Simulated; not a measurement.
## MnO2: the effect of functional

The system is MnO2.

```
Mn O
1.0
     2.85658    0.00000    0.00000
    -1.42829    2.47387    0.00000
     0.00000    0.00000    4.60137
Mn O
1 2
Direct
  0.00000 0.00000 0.50000
  0.33333 0.66667 0.70629
  0.66667 0.33333 0.29371
```

Measurements of this composition are mostly on another form, of space group No. 136.

Alike in all runs:

```yaml
Program: an electronic-structure code
Task: band structure
Potentials_or_basis: all-electron LAPW, scalar-relativistic
Basis_error_allowed: 0.002 eV/atom
k_mesh: 11 × 11 × 6
Occupations: fermi-dirac, width 0.05 eV
Spin: collinear spin, ferromagnetic start
Starting_moments: "[4.0, 0.0, 0.0] μB"
```

| functional | cutoff | gap on the mesh (eV) | pressure (GPa) | largest force (eV/Å) |
| --- | --- | --- | --- | --- |
| PBEsol | 418 eV (chosen from the basis error) | 0.75 | -2.1 | 0.16 |
| LDA | 417 eV (chosen from the basis error) | 0.45 | -8.6 | 0.53 |
| r2SCAN | 418 eV (chosen from the basis error) | ? | ? | ? |

**Question.** What does the run with functional r2SCAN give?

**Answer.** gap on the mesh 1.96 eV; pressure -0.9 GPa; largest force 0.09 eV/Å.

Caveats: a cell with one magnetic atom can't hold antiferromagnetic order, which such compounds often take.

Wall times with 3 atoms in the input: PBEsol band structure, 23 s; LDA band structure, 24 s; r2SCAN band structure, 37 s. They ran on 4 threads of Arm Neoverse V1. Each time covers all that its run computed. The hosts were shared, so the times are rough. The program was a development build.
